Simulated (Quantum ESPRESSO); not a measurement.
# ZnO (P1) in Quantum ESPRESSO: reference runs

How does ZnO come out in PBE? The cell is run as given.

All numbers are computed with Quantum ESPRESSO 7.5; they aren't measurements. Logs are shortened: lines on timing, memory, paths and dates and some standing lists are left out, and cuts for length are marked.

### 1 The crystal as given

The typed cell holds 4 atoms: a = 3.272 Å, b = 3.171 Å, c = 5.347 Å, α = 87.61°, β = 93.21°, γ = 120.12°.

### 2 Single point, PBE

File pw.in:

```
&CONTROL
  calculation = 'scf'
  prefix = 'pwscf'
  outdir = './tmp'
  pseudo_dir = './pseudo'
  tprnfor = .true.
  tstress = .true.
  disk_io = 'nowf'
/
&SYSTEM
  ibrav = 0
  nat = 4
  ntyp = 2
  ecutwfc = 55
  ecutrho = 440
  nbnd = 36
  occupations = 'smearing'
  smearing = 'fd'
  degauss = 0.00367493
/
&ELECTRONS
  conv_thr = 8d-10
  electron_maxstep = 120
  mixing_beta = 0.5
/
ATOMIC_SPECIES
Zn    65.3800 Zn_pbe_v1.uspp.F.UPF
O     15.9990 O.pbe-n-kjpaw_psl.0.1.UPF
CELL_PARAMETERS angstrom
   3.2702467500    0.0267154600   -0.0926286600
  -1.6119871000    2.7296125800    0.0675905700
  -0.1483416000    0.0393443100    5.3445830000
ATOMIC_POSITIONS crystal
Zn     0.3285424600    0.6643935100    0.0031358500
Zn     0.6726422300    0.3333790400    0.4952002200
O      0.3334993100    0.6635411800    0.3837021800
O      0.6653159900    0.3386862800    0.8821617500
K_POINTS automatic
9 10 5 0 0 0
```

Potentials or basis: SSSP 1.3 efficiency PBE.

Command:

```sh
> OMP_NUM_THREADS=1 pw.x -in pw.in > pw.out
```

pw.out:

```text
This program is part of the open-source Quantum ESPRESSO suite
     for quantum simulation of materials; please cite
         "P. Giannozzi et al., J. Phys.:Condens. Matter 21 395502 (2009);
         "P. Giannozzi et al., J. Phys.:Condens. Matter 29 465901 (2017);
         "P. Giannozzi et al., J. Chem. Phys. 152 154105 (2020);
     in publications or presentations arising from this work. More details at

     file O.pbe-n-kjpaw_psl.0.1.UPF: wavefunction(s)  2P renormalized

     G-vector sticks info
     --------------------
     sticks:   dense  smooth     PW     G-vecs:    dense   smooth      PW
     Sum        1121     567    175                50367    17839    3135

     Using Slab Decomposition

     bravais-lattice index     =            0
     lattice parameter (alat)  =       6.1826  a.u.
     unit-cell volume          =     323.2319 (a.u.)^3
     number of atoms/cell      =            4
     number of atomic types    =            2
     number of electrons       =        52.00
     number of Kohn-Sham states=           36
     kinetic-energy cutoff     =      55.0000  Ry
     charge density cutoff     =     440.0000  Ry
     scf convergence threshold =      8.0E-10
     mixing beta               =       0.5000
     number of iterations used =            8  plain     mixing
     Exchange-correlation= SLA  PW   PBX  PBC
                           (   1   4   3   4   0   0   0)

     celldm(1)=   6.182555  celldm(2)=   0.000000  celldm(3)=   0.000000
     celldm(4)=   0.000000  celldm(5)=   0.000000  celldm(6)=   0.000000

     crystal axes: (cart. coord. in units of alat)
               a(1) = (   0.999566   0.008166  -0.028312 )
               a(2) = (  -0.492711   0.834318   0.020659 )
               a(3) = (  -0.045341   0.012026   1.633596 )

     reciprocal axes: (cart. coord. in units 2 pi/alat)
               b(1) = (  0.996293  0.587789  0.023326 )
               b(2) = ( -0.010002  1.192901 -0.009059 )
               b(3) = (  0.017394 -0.004899  0.612665 )

     PseudoPot. # 1 for Zn read from file:
     Zn_pbe_v1.uspp.F.UPF
     Pseudo is Ultrasoft, Zval = 20.0
     Generated by new atomic code, or converted to UPF format
     Using radial grid of  943 points,  6 beta functions with:
                l(1) =   0
                l(2) =   0
                l(3) =   1
                l(4) =   1
                l(5) =   2
                l(6) =   2
     Q(r) pseudized with  8 coefficients,  rinner =    1.100   1.100   1.100
                                                       1.100   1.100

     PseudoPot. # 2 for O  read from file:
     O.pbe-n-kjpaw_psl.0.1.UPF
     Pseudo is Projector augmented-wave + core cor, Zval =  6.0
     Generated using "atomic" code by A. Dal Corso  v.5.0.99 svn rev. 10869
     Shape of augmentation charge: BESSEL
     Using radial grid of 1095 points,  4 beta functions with:
                l(1) =   0
                l(2) =   0
                l(3) =   1
                l(4) =   1
     Q(r) pseudized with 0 coefficients

     atomic species   valence    mass     pseudopotential
     Zn               20.00    65.38000     Zn( 1.00)
     O                 6.00    15.99900     O ( 1.00)

     No symmetry found

   Cartesian axes

     site n.     atom                  positions (alat units)
         1        Zn     tau(   1) = (   0.0009035   0.5570363   0.0095468  )
         2        Zn     tau(   2) = (   0.4856376   0.2895921   0.7968004  )
         3        O      tau(   3) = (  -0.0109772   0.5609422   0.6310806  )
         4        O      tau(   4) = (   0.4581542   0.2986137   1.4292563  )

     number of k points=   226  Fermi-Dirac smearing, width (Ry)=  0.0037

     Number of k-points >= 100: set verbosity='high' to print them.

     Dense  grid:    50367 G-vectors     FFT dimensions: (  45,  40,  72)

     Smooth grid:    17839 G-vectors     FFT dimensions: (  30,  30,  48)

     Initial potential from superposition of free atoms

     starting charge      51.9997, renormalised to      52.0000
     Starting wfcs are   34 randomized atomic wfcs +    2 random wfcs

     Self-consistent Calculation

     iteration #  1     ecut=    55.00 Ry     beta= 0.50
     Davidson diagonalization with overlap
     ethr =  1.00E-02,  avg # of iterations =  4.2

     total energy              =   -1006.24645171 Ry
     estimated scf accuracy    <       0.84946291 Ry

     iteration #  2     ecut=    55.00 Ry     beta= 0.50
     Davidson diagonalization with overlap
     ethr =  1.63E-03,  avg # of iterations =  2.0

     total energy              =   -1006.49558331 Ry
     estimated scf accuracy    <       0.37142248 Ry

     iteration #  3     ecut=    55.00 Ry     beta= 0.50
     Davidson diagonalization with overlap
     ethr =  7.14E-04,  avg # of iterations =  2.0

     total energy              =   -1006.56456369 Ry
     estimated scf accuracy    <       0.00821113 Ry

     iteration #  4     ecut=    55.00 Ry     beta= 0.50
     Davidson diagonalization with overlap
     ethr =  1.58E-05,  avg # of iterations =  3.1

     total energy              =   -1006.56538623 Ry
     estimated scf accuracy    <       0.00184044 Ry

     iteration #  5     ecut=    55.00 Ry     beta= 0.50
     Davidson diagonalization with overlap
     ethr =  3.54E-06,  avg # of iterations =  2.1

     total energy              =   -1006.56559145 Ry
     estimated scf accuracy    <       0.00012860 Ry

     iteration #  6     ecut=    55.00 Ry     beta= 0.50
     Davidson diagonalization with overlap
     ethr =  2.47E-07,  avg # of iterations =  1.8

     total energy              =   -1006.56561238 Ry
     estimated scf accuracy    <       0.00001046 Ry

     iteration #  7     ecut=    55.00 Ry     beta= 0.50
     Davidson diagonalization with overlap
     ethr =  2.01E-08,  avg # of iterations =  2.0

     total energy              =   -1006.56561484 Ry
     estimated scf accuracy    <       0.00000301 Ry

     iteration #  8     ecut=    55.00 Ry     beta= 0.50
     Davidson diagonalization with overlap
     ethr =  5.79E-09,  avg # of iterations =  2.0

     total energy              =   -1006.56561505 Ry
     estimated scf accuracy    <       0.00000004 Ry

     iteration #  9     ecut=    55.00 Ry     beta= 0.50
     Davidson diagonalization with overlap
     ethr =  7.18E-11,  avg # of iterations =  2.0

     total energy              =   -1006.56561506 Ry
     estimated scf accuracy    <          4.4E-09 Ry

     iteration # 10     ecut=    55.00 Ry     beta= 0.50
     Davidson diagonalization with overlap
     ethr =  8.41E-12,  avg # of iterations =  2.0

     total energy              =   -1006.56561507 Ry
     estimated scf accuracy    <          9.2E-10 Ry

     iteration # 11     ecut=    55.00 Ry     beta= 0.50
     Davidson diagonalization with overlap
     ethr =  1.77E-12,  avg # of iterations =  2.0

     End of self-consistent calculation

     Number of k-points >= 100: set verbosity='high' to print the bands.

     the Fermi energy is     9.1744 ev

!    total energy              =   -1006.56561507 Ry
     estimated scf accuracy    <          3.7E-11 Ry
     smearing contrib. (-TS)   =      -0.00000053 Ry
     internal energy E=F+TS    =   -1006.56561454 Ry

     The total energy is F=E-TS. E is the sum of the following terms:
     one-electron contribution =    -807.27298188 Ry
     hartree contribution      =     425.48235150 Ry
     xc contribution           =     -99.50844284 Ry
     ewald contribution        =    -506.23767097 Ry
     one-center paw contrib.   =     -19.02887035 Ry

     convergence has been achieved in  11 iterations

     Forces acting on atoms (cartesian axes, Ry/au):

     atom    1 type  1   force =     0.00481062   -0.00564453    0.00181369
     atom    2 type  1   force =     0.01141478    0.00430039    0.02471103
     atom    3 type  2   force =    -0.01322705   -0.00455280   -0.01455762
     atom    4 type  2   force =    -0.00299835    0.00589694   -0.01196711

     Total force =     0.037581     Total SCF correction =     0.000020

     Computing stress (Cartesian axis) and pressure

          total   stress  (Ry/bohr**3)                   (kbar)     P=       46.09
   0.00035213  -0.00008763   0.00018989           51.80      -12.89       27.93
  -0.00008763   0.00063422  -0.00003464          -12.89       93.30       -5.10
   0.00018989  -0.00003464  -0.00004645           27.93       -5.10       -6.83

=------------------------------------------------------------------------------=
   JOB DONE.
=------------------------------------------------------------------------------=
```

Wall time 3.6 min (1 thread of Intel Xeon Platinum 8488C (Sapphire Rapids), shared host); peak memory 0.49 GiB.

What came out:

- Free energy: -13695.0229 eV
- Pressure: 4.6 GPa
- Largest force: 0.709 eV/Å
- Band gap on the k mesh: 0.68 eV, direct

Forces in eV/Å, atoms in the order of the input:
```
Zn   0.124 -0.145  0.047
Zn   0.293  0.111  0.635
O   -0.340 -0.117 -0.374
O   -0.077  0.152 -0.308
```

Levels at points of the mesh, in eV from the valence-band top:
```
            k point  band 24  band 25  band 26  band 27  band 28  band 29
 (0.00, 0.00, 0.00)    -0.28    -0.09     0.00     0.68     5.18     7.79
(0.00, -0.50, 0.00)    -2.33    -1.36    -1.06     5.59     6.77     7.38
```

A hybrid or GW would open this gap; PBE tends to underestimate it.
